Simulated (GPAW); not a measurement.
GaN in GPAW: the effect of exact-exchange share

Crystal: GaN.

```xyz
2
Lattice="0.0000 2.1352 2.1352 2.1352 0.0000 2.1352 2.1352 2.1352 0.0000" Properties=species:S:1:pos:R:3 pbc="T T T"
Ga    0.0000    0.0000    0.0000
N     2.1352    2.1352    2.1352
```

Measurements of this composition are mostly on another form, of space group No. 186.

Alike in all runs:

| Property | Result |
| --- | --- |
| Program | GPAW 26.7.0 |
| Task | single point |
| Potentials or basis | GPAW PAW data sets (gpaw-data 1.2.1) |
| Cutoff | 600 eV |
| Basis | pw |
| k mesh | 4 × 4 × 4 |
| Occupations | fermi-dirac, width 0.05 eV |
| Spin | no spin polarisation |

```csv
exact-exchange share,functional,gap on the mesh (eV)
0.1,PBEh(alpha),1.25
0.2,PBEh(alpha),?
0.25,PBE0,2.42
0.5,PBEh(alpha),4.51
```

Task: What does the run with exact-exchange share 0.2 give?

Result: gap on the mesh 2.02 eV.

Worked out: A straight line through the other rows of the gap on the mesh, of slope 8.17 eV per unit of exact-exchange share, gives 2.05 eV, against the run's 2.02.

Caveats: all runs use coarse meshes; exact exchange converges slowly with the k mesh, and this mesh is small.

A k mesh can miss the band edges.

Wall-clock times with 2 atoms in the input: PBE0 single point, 2.5 min; PBEh(alpha) single point (3 runs), 2.4 to 3.2 min each. They ran on 4 MPI ranks of AMD EPYC 7R43 (Zen 3). This isn't a like-for-like benchmark. The hosts were shared with other jobs.
